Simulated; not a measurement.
Li3Mg: what symmetry allows forces and stress to be

```yaml
crystal:
  lattice:
    - [3.14612, -0.17993, 0.00000]
    - [-0.29811, 4.86686, 0.00000]
    - [0.00000, 0.00000, 4.85189]
  atoms:
    - { symbol: Li, position: [0.00000, 0.00000, 0.98939] }
    - { symbol: Li, position: [0.50000, 0.00000, 0.51684] }
    - { symbol: Li, position: [0.50000, 0.50000, 0.84548] }
    - { symbol: Mg, position: [0.00000, 0.50000, 0.31496] }
```

Theory: DFT PBE, scalar-relativistic, plane waves, PAW.

Plane waves to 420 eV, a k mesh through Γ of 14×8×8 on the computed 4-atom cell and Gaussian smearing (0.10 eV); no spin polarisation.

This distorted cell has space group P2, with 2 operations.

Without a calculation: in which directions can each atom feel a force?

A force must be left unchanged by every operation that keeps its atom in place, so it lies in the space that those operations leave fixed. Atoms that the group maps onto each other feel forces of one size.
| atom | site symmetry | operations at the site | equivalent to atom | allowed force (Cartesian) |
| --- | --- | --- | --- | --- |
| Li1 | 2 | 2 | 1 | along (0.00, 0.00, 1.00) |
| Li2 | 2 | 2 | 2 | along (0.00, 0.00, 1.00) |
| Li3 | 2 | 2 | 3 | along (0.00, 0.00, 1.00) |
| Mg4 | 2 | 2 | 4 | along (0.00, 0.00, 1.00) |

That leaves 4 independent force components of 12, tied by 1 condition that the forces sum to zero, so 3 remain. A relaxation in this cell that keeps the symmetry moves the atoms in these directions alone.

And the stress tensor?

It must be invariant under the point group, which leaves 4 independent components: yz, xz vanish.

Do the computed values obey this?

Yes. Forces (eV/Å):
```
Li1  0.000  0.000  0.088
Li2  0.000  0.000 -0.257
Li3  0.000  0.000 -0.345
Mg4  0.000  0.000  0.514
```

Stress (GPa, compression positive, xx yy zz yz xz xy): 0.61 2.76 3.42 0.00 0.00 0.72. The program imposes the same operations on density, forces and stress, so this confirms the analysis and is no independent test of the calculation.

Cost: the PBE single point behind this (4 atoms in its input) took 27 s (wall time) on one thread (processor not recorded). The program was a development build.
